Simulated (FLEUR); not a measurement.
**PtSe2 (Sudovikovite): equation of state with PBE**

Crystal: PtSe2 (Sudovikovite).

```
Pt Se
1.0
     3.72400    0.00000    0.00000
    -1.86200    3.22508    0.00000
     0.00000    0.00000    5.06200
Pt Se
1 2
Cartesian
  0.0000 0.0000 0.0000
  1.8620 1.0750 3.7965
  0.0000 2.1501 1.2655
```

```json
{
 "Program": "FLEUR MaX-R8.1 (later development tree)",
 "Task": "equation of state",
 "Functional": "PBE",
 "Potentials or basis": "all-electron",
 "Basis": "FLAPW",
 "Kmax": "5.3 1/bohr",
 "k mesh": "8 × 8 × 5",
 "Occupations": "fermi-dirac, width 0.05 eV",
 "Spin": "no spin polarisation"
}
```

| Item | Value |
| --- | --- |
| Equilibrium volume | 21.46 Å³/atom (rough: see the caveat) |
| Bulk modulus at fixed shape and positions | 111 GPa (rough) |

Energy against volume, from the lowest point:
| volume (Å³/atom) | energy (meV/atom) |
| --- | --- |
| 19.049 | 119.17 |
| 19.455 | 79.20 |
| 20.265 | 26.01 |
| 21.076 | 2.55 |
| 21.481 | 0.00 |

Caveat: the minimum lies near or beyond the end of the volumes run; the cell was scaled at fixed shape and fractional positions, which overstates the stiffness of a crystal with free parameters, most of all of layers and chains. Spin-orbit coupling is left out, which matters for the levels of Pt.
